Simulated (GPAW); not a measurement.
Ge:

```
Ge
1.0
     1.48805   -2.59469    0.00000
     1.48805    2.59469    0.00000
     0.00000    0.00000    4.72760
Ge
2
Direct
  0.33345 0.66655 0.25000
  0.66655 0.33345 0.75000
```

This isn't the form of Ge at room conditions, which is diamond.

| Property | Result |
| --- | --- |
| Program | GPAW 26.7.0 |
| Task | relaxation of cell and atoms |
| Functional | PBEsol |
| Dispersion | D3(BJ) |
| Potentials or basis | PAW data sets generated in the run's folder for this functional |
| Cutoff | 600 eV |
| Basis | pw |
| k mesh | 10 × 10 × 6 |
| Occupations | fermi-dirac, width 0.05 eV |
| Spin | no spin polarisation |

At the start: pressure -2.9 GPa; volume 18.25 Å³/atom.

Task: Where does the relaxation end?

Result: Over 10 steps the energy falls by 10.3 meV/atom and the volume is 17.53 Å³/atom (-4.0 %); space group Cmcm (No. 63, to 0.05 Å).

The path:
```tsv
step	energy change (eV)	largest force (eV/Å)	pressure (GPa)	volume (Å³)
1	0.0000	0.0007	-2.88	36.51
2	-0.0047	0.0009	-2.36	36.25
3	-0.0158	0.0045	0.42	35.00
4	-0.0165	0.0053	0.40	35.00
5	-0.0187	0.0121	0.02	35.06
6	-0.0197	0.0111	-0.05	35.12
7	-0.0198	0.0117	-0.02	35.10
8	-0.0200	0.0125	0.01	35.08
9	-0.0203	0.0145	0.05	35.06
10	-0.0205	0.0159	0.05	35.06
```

Final structure:
```
CELL_PARAMETERS angstrom
1.44095 -2.55455 0.00000
1.44095 2.55455 0.00000
0.00000 0.00000 4.76177
ATOMIC_POSITIONS crystal
Ge 0.33429 0.66571 0.25000
Ge 0.66571 0.33429 0.75000
```

Caveat: the real-space grid changes only in steps as the cell moves; pairwise dispersion overbinds metals, which lowers pressure and volume.

Time and hardware: the PBEsol+D3(BJ) cell relaxation behind this (2 atoms in its input) needed 5.4 min on one thread of Arm Neoverse V1. The host was shared with other jobs.
